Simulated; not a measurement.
An input for TiO2

We look at TiO2: a measured crystal structure (space group P4_2/mnm), with 6 atoms per cell. Source: COD entry 9015662, which need not be the ambient phase.

Method: DFT, r2SCAN, PAW, plane waves, scalar-relativistic (development build ahead of 0.2.0).

```yaml
crystal:
  lattice:
    - [4.5937, 0.0, 0.0]
    - [0.0, 4.5937, 0.0]
    - [0.0, 0.0, 2.9587]
  atoms:
    - { symbol: Ti, position: [0.0, 0.0, 0.0] }
    - { symbol: Ti, position: [0.5, 0.5, 0.5] }
    - { symbol: O, position: [0.30478, 0.30478, 0.0] }
    - { symbol: O, position: [0.19522, 0.80478, 0.5] }
    - { symbol: O, position: [0.69522, 0.69522, 0.0] }
    - { symbol: O, position: [0.80478, 0.19522, 0.5] }
hamiltonian:
  xc: r2scan
  pseudopotentials: { kind: paw }
basis:
  ecutwfc: 500
kpoints:
  mp_grid: { grid: [4, 4, 7] }
scf:
  occupations: { method: fermi_dirac, width: 0.02 }
  lower_state_search: "off"
  mixing: { beta: -0.3 }
output:
  forces: true
  stress: true
```

Gaps of semilocal functionals run low against measured ones.

The run was started with:
```sh
dft run input.yaml --threads 2 --pin off --max-ram 5120MiB --backend cpu --events-out ev --progress --plain --runs-dir out
```

Machine: 2 threads of Arm Neoverse V2, on a shared host.

Task: Does the program run this input?

Result: No, it refuses it: invalid value for `scf.mixing.beta`: must be finite and in (0, 1]; got -0.3

Task: What has to change?

Result: The fault: negative β. The mixing step has to be positive. Without it the same cell converges in 8 iterations, with a gap of 2.22 eV on the k-mesh.
